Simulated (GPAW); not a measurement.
A run of GPAW 26.7.0:

The input run.py:

```python
from ase import Atoms
from ase.dft.bandgap import bandgap
from ase.io import write
from ase.units import GPa
from gpaw import GPAW, PW

atoms = Atoms(['Er', 'Er', 'Ge', 'Ge'],
              cell=[[2.1051004644, -5.2939415724, 0.0],
                    [2.1051004644, 5.2939415724, 0.0],
                    [0.0, 0.0, 3.91663532]],
              scaled_positions=[[0.36180348, 0.63819652, 0.25],
                                [0.63819652, 0.36180348, 0.75],
                                [0.08627512, 0.91372488, 0.25],
                                [0.91372488, 0.08627512, 0.75]],
              pbc=True)
atoms.set_initial_magnetic_moments([3.0, 3.0, 0.0, 0.0])

calc = GPAW(mode=PW(800),
            xc='LDA',
            kpts={'size': (5, 5, 5), 'gamma': True},
            occupations={'name': 'fermi-dirac', 'width': 0.05},
            nbands=49,
            convergence={'density': 1e-05, 'energy': 1e-05},
            maxiter=150,
            txt='gpaw.txt')
atoms.calc = calc
energy = atoms.get_potential_energy()
forces = atoms.get_forces()
stress = atoms.get_stress()
calc.write('gs.gpw')
write('result.traj', atoms)
print(f'Energy: {energy:.6f} eV')
print('Forces (eV/A):')
print(forces.round(4))
print('Stress (GPa):', (stress / GPa).round(3))
print('Moments:', calc.get_magnetic_moments().round(3))
print('Fermi level:', round(calc.get_fermi_level(), 4), 'eV')
print(f'Gap: {bandgap(calc)[0]:.4f} eV, direct: {bandgap(calc, direct=True)[0]:.4f} eV')

path = atoms.cell.bandpath('GXSRAZGYX1A1TY,ZT', npoints=100, eps=1e-4)
bs_calc = calc.fixed_density(kpts=path, symmetry='off', nbands=70,
                             convergence={'bands': 'CBM+6.0', 'eigenstates': 1e-6}, txt='bands.txt')
bs = bs_calc.band_structure()
bs.write('bs.json')
print(f'Gap on the path: {bandgap(bs_calc)[0]:.4f} eV')
```

Potentials or basis: the program's PAW data sets (release 1.2.1) made for this functional, pw.

Command:

```bash
$ OMP_NUM_THREADS=1 python run.py
```

Hardware: 1 thread of AMD EPYC 9R45 96-Core Processor (Zen 5), with other jobs on the host.

How long does it take, and how much memory?

Wall time 12 min on 1 thread of AMD EPYC 9R45 96-Core Processor (Zen 5), on a shared host, peak memory 1.8 GiB. Counts: scf iterations 29, plane waves 4506, bands 49, k points 39.
